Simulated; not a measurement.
# VO2F: ⁵¹V NMR of the central transition

Cell: a Materials Project structure (computed, not necessarily an observed phase), taken as it stands.

```
CELL_PARAMETERS angstrom
5.16247 0.00000 0.00000
2.51129 4.59942 0.00000
2.27767 1.27203 8.71154
ATOMIC_POSITIONS crystal
V 0.01561 0.04032 0.99224
V 0.74725 0.81005 0.73946
V 0.45344 0.55430 0.49464
V 0.22042 0.29593 0.24319
O 0.80644 0.93527 0.87814
O 0.96012 0.35442 0.88202
O 0.45619 0.85261 0.38178
O 0.55486 0.11177 0.62717
O 0.05627 0.60136 0.12857
O 0.12380 0.69349 0.62422
O 0.19950 0.03853 0.12918
O 0.31291 0.42965 0.37343
F 0.70825 0.52974 0.62929
F 0.62966 0.18310 0.12709
F 0.87870 0.28593 0.37673
F 0.37658 0.78353 0.87285
```

Atoms are numbered from 1 in the order listed; like atoms form one site, named after its first atom.

All values are calculated (DFT, PBEsol, plane waves and PAW (field gradients read without the response of the frozen cores, which leaves them typically 4 to 6 % off), scalar-relativistic, 420 eV cutoff, Γ-centred 6×5×3 k-points, Fermi–Dirac smearing 0.02 eV), not measured.

⁵¹V has I = 7/2 and Q = -52.00 mb (Pyykkö 2018); at 11.7 T its Larmor frequency is ν₀ = 131.2 MHz. Only the quadrupole interaction is simulated: positions count from each site's isotropic chemical shift, and J coupling is left out, as are shift anisotropy and dipolar coupling, which fast spinning averages.

Question: Simulate the second-order pattern (fast magic-angle spinning, Gaussian broadening 0.1 kHz) of site V3 (3 O at 1.65–1.84 Å, 2 F at 1.95–2.13 Å).

Answer: The calculation gives C_Q = 6.22 MHz and η = 0.69, so ν_Q = 0.445 MHz and the centre of gravity lies at -6.65 ppm (-0.873 kHz).

offset (kHz), height and a bar:
```
   -2.128          0 
   -2.032          4 #
   -1.936          9 ###
   -1.840         10 ###
   -1.743         19 ######
   -1.647         25 #######
   -1.551         27 ########
   -1.455         29 #########
   -1.358         32 ##########
   -1.262         37 ###########
   -1.166         55 #################
   -1.070        100 ##############################
   -0.973         87 ##########################
   -0.877         83 #########################
   -0.781         93 ############################
   -0.685         76 #######################
   -0.588         60 ##################
   -0.492         51 ###############
   -0.396         46 ##############
   -0.300         42 #############
   -0.203         39 ############
   -0.107         34 ##########
   -0.011         14 ####
    0.085          0
```

At this cell the PBEsol pressure is -9 GPa, so with PBEsol the cell would shrink if it were relaxed. The largest force is 1.6 eV/Å, so the atoms aren't at the calculated equilibrium and relaxing them would move these values.

Time and hardware: the run behind this (16 atoms in its input) took 62 s of wall time on one thread of AMD EPYC 9R14 (Zen 4), with a peak memory of 0.82 GiB. Launch command: `dft run input.yaml --threads 1 --pin off --max-ram 3072MiB --backend cpu --events-out ev --progress --plain --runs-dir out`. The host was shared with other jobs. The program was a development build.
